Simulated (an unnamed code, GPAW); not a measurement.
SiC: GLLB-SC, run from Python

These are simulated results from GPAW 26.7.0, not measurements. The cell began as a database structure and was relaxed with r2SCAN in plane waves (unnamed code). All runs are without spin polarisation.

The symmetry is P6_3mc (No. 186, hexagonal); conventional cell a = 3.075 Å, c = 5.048 Å, 10.34 Å³ an atom. Si is surrounded by 4 C at 1.88–1.90 Å; C is surrounded by 4 Si at 1.88–1.90 Å.

GLLB-SC is a model potential. Its fundamental gap is the Kohn-Sham gap plus a derivative discontinuity, which the script evaluates at the band edges among the listed k points. Its total energy isn't variational and serves nothing here.

The script, run.py:

```python
import json
from ase import Atoms
from gpaw import GPAW, PW, FermiDirac

atoms = Atoms(['Si', 'Si', 'C', 'C'],
              cell=[[3.07535641, 0.0, 0.0], [-1.53767821, 2.66333678, 0.0], [0.0, 0.0, 5.04810873]],
              scaled_positions=[[0.333333333, 0.666666667, 0.499591772], [0.666666667, 0.333333333, 0.999591772], [0.333333333, 0.666666667, 0.875408228], [0.666666667, 0.333333333, 0.375408228]],
              pbc=True)
calc = GPAW(mode=PW(400), xc='GLLBSC', kpts={'size': (6, 6, 4), 'gamma': True},
            occupations=FermiDirac(0.02), maxiter=100, legacy_gpaw=True, txt='gpaw.txt')
atoms.calc = calc
res = {'energy': atoms.get_potential_energy(force_consistent=True)}
res['electrons'] = calc.get_number_of_electrons()
res['k'] = calc.get_ibz_k_points().tolist()
res['levels'] = [calc.get_eigenvalues(kpt=i).tolist() for i in range(len(res['k']))]
points = [[0.0, 0.0, 0.0], [0.5, 0.0, 0.0], [0.333333, 0.333333, 0.0], [0.0, 0.0, 0.5], [0.5, 0.0, 0.5], [0.333333, 0.333333, 0.5]]
bands = calc.fixed_density(kpts=points, symmetry='off', nbands=round(res['electrons']) // 2 + 6, convergence={'bands': -2}, txt='bands.txt')
res['points'] = [bands.get_eigenvalues(kpt=i).tolist() for i in range(len(points))]
homo, lumo = bands.get_homo_lumo()
potential = calc.hamiltonian.xc.response.calculate_discontinuity_potential(homo, lumo)
res['discontinuity'] = bands.hamiltonian.xc.response.calculate_discontinuity(potential)
json.dump(res, open('results.json', 'w'))
print('free energy (eV):', round(res['energy'], 5))
```

Command: `python run.py`.

The log gpaw.txt, trimmed of paths, versions and times, then the last line on the terminal. An iter line gives the energy in eV and the logarithms of the changes of orbitals (plane waves alone) and density (c: converged):

```
___ ___ ___ _ _ _
 |   |   |_  | | | |

 | | | | | . | | | |

 |__ |  _|___|_____|  26.7.0
 |___|_|

Input parameters:
  kpts: {gamma: True,
         size: (6, 6, 4)}
  maxiter: 100
  mode: {ecut: 400.0,
         name: pw}
  occupations: {fixmagmom: False,
                name: fermi-dirac,
                width: 0.02}
  xc: GLLBSC

System changes: positions, numbers, cell, pbc, initial_charges, initial_magmoms

Initialize ...

species:
  Si:
    name:    Silicon
    Z:       14.0
    valence: 4
    core:    10
    charge:  0.0  # [|e|]
    compensation charges:
      type: gauss
      rc: 0.33  # [Å]
      lmax: 2
    cutoffs:
      filter: 1.86  # [Å]
      core: 2.06  # [Å]
    projectors
    | kind |    occ | energy [eV] | rcut [Å] |

    |------|--------|-------------|----------|

    |   3s |  2.000 |     -12.033 |    1.058 |

    |   3p |  2.000 |      -5.571 |    1.058 |

    |    s |        |      15.179 |    1.058 |

    |    p |        |      21.640 |    1.058 |

    |    d |        |       0.000 |    1.058 |

    Using partial waves for Si as LCAO basis

  C:
    name:    Carbon
    Z:       6.0
    valence: 4
    core:    2
    charge:  0.0  # [|e|]
    compensation charges:
      type: gauss
      rc: 0.20  # [Å]
      lmax: 2
    cutoffs:
      filter: 1.14  # [Å]
      core: 1.14  # [Å]
    projectors
    | kind |    occ | energy [eV] | rcut [Å] |

    |------|--------|-------------|----------|

    |   2s |  2.000 |     -16.165 |    0.635 |

    |   2p |  2.000 |      -7.173 |    0.635 |

    |    s |        |      11.046 |    0.635 |

    |    p |        |      20.038 |    0.635 |

    |    d |        |       0.000 |    0.635 |

    Using partial waves for C as LCAO basis

Reference energy: -17787.967886  # eV

Spin-paired calculation

Convergence criteria:
 Maximum [total energy] change in last 3 cyles: 0.0005 eV / valence electron
 Maximum integral of absolute [dens]ity change: 0.0001 electrons / valence electron
 Maximum integral of absolute [eigenst]ate change: 4e-08 eV^2 / valence electron
 Maximum number of scf [iter]ations: 100
 (Square brackets indicate name in SCF output, whereas a 'c' in
 the SCF output indicates the quantity has converged.)

Symmetries present (total): 2

  ( 1  1  0)  ( 1  0  0)
  ( 0 -1  0)  ( 0  1  0)
  ( 0  0  1)  ( 0  0  1)

144 k-points: 6 x 6 x 4 Monkhorst-Pack grid + [1/12,1/12,1/8]
47 k-points in the irreducible part of the Brillouin zone
       k-points in crystal coordinates                weights
   0:     0.00000000    0.00000000    0.00000000          1/144
   1:     0.00000000    0.00000000    0.25000000          2/144
   2:     0.00000000    0.00000000    0.50000000          1/144
   3:     0.16666667   -0.33333333    0.00000000          2/144
   4:     0.16666667   -0.33333333    0.25000000          4/144
   5:     0.16666667   -0.33333333    0.50000000          2/144
   6:     0.16666667   -0.16666667   -0.25000000          4/144
   7:     0.16666667   -0.16666667    0.00000000          4/144
   8:     0.16666667   -0.16666667    0.25000000          4/144
   9:     0.16666667   -0.16666667    0.50000000          4/144
          ...
  46:     0.50000000    0.50000000    0.50000000          2/144

Wave functions: Plane wave expansion
  Cutoff energy: 400.000 eV
  Number of coefficients (min, max): 724, 768
  Pulay-stress correction: 0.000000 eV/Ang^3 (de/decut=0.000000)
  Using FFTW library
  ScaLapack parameters: grid=1x1, blocksize=None
  Wavefunction extrapolation:
    Improved wavefunction reuse through dual PAW basis

Occupation numbers: Fermi-Dirac:
  width: 0.0200  # eV

Eigensolver
   Davidson(niter=2)

Densities:
  Coarse grid: 15*15*24 grid
  Fine grid: 30*30*48 grid
  Total Charge: 0.000000

Density mixing:
  Method: separate
  Backend: msr1
  Linear mixing parameter: 0.05
  old densities: 10
  Width of damping distribution: 1.1
  Damping of long wavelength oscillations: 20

Hamiltonian:
  XC and Coulomb potentials evaluated on a 30*30*48 grid
  Using the GLLBSC Exchange-Correlation functional
  External potential:
    NoExternalPotential

XC parameters: GLLBSC functional being used consists of
  -----------------------------------------------------------------------
  | Weight | Module     | Description                                   |

  -----------------------------------------------------------------------
  |  1.000 | SCREENING  | GGA_X_PBE_SOL with 2 nearest neighbor stencil |

  |  1.000 | RESPONSE   | eps=0.0500 eV                                 |

  |  1.000 | XC         | GGA_C_PBE_SOL with 2 nearest neighbor stencil |

  -----------------------------------------------------------------------

Total number of cores used: 1

Number of atoms: 4
Number of atomic orbitals: 16
Number of bands in calculation: 14
Number of valence electrons: 16
Bands to converge: occupied

... initialized

Initializing position-dependent things.

Density initialized from atomic densities
Creating initial wave functions:
  14 bands from LCAO basis set
Positions:
   0 Si    -0.000000    1.775558    2.521994    ( 0.0000,  0.0000,  0.0000)
   1 Si     1.537678    0.887779    5.046048    ( 0.0000,  0.0000,  0.0000)
   2 C     -0.000000    1.775558    4.419156    ( 0.0000,  0.0000,  0.0000)
   3 C      1.537678    0.887779    1.895102    ( 0.0000,  0.0000,  0.0000)

Unit cell:
           periodic     x           y           z      points  spacing
  1. axis:    yes    3.075356    0.000000    0.000000    15     0.1776
  2. axis:    yes   -1.537678    2.663337    0.000000    15     0.1776
  3. axis:    yes    0.000000    0.000000    5.048109    24     0.2103

  Lengths:   3.075356   3.075356   5.048109
  Angles:   90.000000  90.000000 120.000000

Effective grid spacing dv^(1/3) = 0.1971

iter:   1   -34.184806
iter:   2   -36.647842   -1.39  -0.56
iter:   3   -31.879188   -0.90  -0.55
iter:   4   -31.310589   -0.83  -0.95
iter:   5   -31.463310   -1.66  -1.05
iter:   6   -31.447732   -2.58  -1.54
iter:   7   -31.238695   -2.93  -1.46
iter:   8   -31.393303   -2.16  -1.45
iter:   9   -31.375001   -3.73  -2.59
iter:  10   -31.358527   -5.01  -3.17
iter:  11   -31.366443   -5.06  -3.09
iter:  12   -31.366247c  -6.51  -4.02c
iter:  13   -31.365802c  -8.18c -4.01c

Converged after 13 iterations.

Energy contributions relative to reference atoms: (reference = -17787.967886)

Kinetic:        +44.971025
Potential:      -37.321414
External:        +0.000000
XC:             -38.993302
Entropy (-ST):   -0.000000
Local:           -0.022110
SIC:             +0.000000
--------------------------
Free energy:    -31.365802
Extrapolated:   -31.365802

GLLBSC response reference energy: 7.45413 eV (from HOMO)

Showing only first 2 kpts
 Kpt  Band  Eigenvalues  Occupancy
  0     6      7.45421    2.00000
  0     7      7.45428    2.00000
  0     8     12.67329    0.00000
  0     9     13.79375    0.00000

  1     6      7.24272    2.00000
  1     7      7.24278    2.00000
  1     8     12.96134    0.00000
  1     9     14.68205    0.00000

Fermi level: 8.65387

Gap: 2.750 eV
Transition (v -> c):
  (s=0, k=0, n=7, [0.00, 0.00, 0.00]) -> (s=0, k=26, n=8, [0.33, 0.33, 0.00])
Direct/indirect transitions are different
Direct gap: 4.435 eV
Transition at: (s=0, k=44, n=7, [0.50, 0.50, 0.00])

free energy (eV): -31.3658
```

The gap in the log is over the mesh alone; results.json adds the listed points. GLLB-SC gives a gap of 3.82 eV (2.750 eV Kohn-Sham over the listed points plus 1.073 eV discontinuity). On the same cell, plane-wave PBE (unnamed code, 12×12×6 k points and the special points) gives a gap of 2.28 eV and r2SCAN a gap of 2.65 eV; on shared hosts these took about 2.4 and 4.8 core-seconds on the 4-atom cell. Semilocal gaps usually lie below measured ones.
